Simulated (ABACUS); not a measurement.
A run of ABACUS 3.10.1:

File INPUT:

```
INPUT_PARAMETERS
suffix              HfB
calculation         scf
basis_type          pw
pseudo_dir          ./
symmetry            1
dft_functional      pbe
ecutwfc             76
pseudo_rcut         10
nspin               1
nbands              12
ks_solver           dav
smearing_method     fd
smearing_sigma      0.00367493
scf_thr             1e-08
scf_nmax            100
mixing_type         broyden
mixing_beta         0.7
cal_force           1
cal_stress          1
kpar                4
```

The input STRU:

```
ATOMIC_SPECIES
Hf 178.4900 Hf.upf
B 10.8100 B.upf

LATTICE_CONSTANT
1.8897261246

LATTICE_VECTORS
0.0000000000 2.3100000000 2.3100000000
2.3100000000 0.0000000000 2.3100000000
2.3100000000 2.3100000000 0.0000000000

ATOMIC_POSITIONS
Direct

Hf
0.0
1
0.4967940000 0.5114140000 0.5084570000 1 1 1

B
0.0
1
-0.0096450000 -0.0053920000 -0.0071830000 1 1 1
```

KPT

```
K_POINTS
0
Gamma
10 10 10 0 0 0
```

Potentials or basis: PseudoDojo NC SR 0.4.1 PBE standard, plane waves.

Launch:

```bash
$ OMP_NUM_THREADS=1 mpirun -np 4 abacus > log
```

Hardware: 4 MPI ranks on Intel(R) Xeon(R) Platinum 8488C (Sapphire Rapids) (shared host).

Estimate the wall time of this run.

Run time: 35 s on 4 MPI ranks on Intel(R) Xeon(R) Platinum 8488C (Sapphire Rapids) (shared host), peak memory 0.48 GiB a rank. Counts: scf iterations 7, k points 504, bands 12, ranks 4.
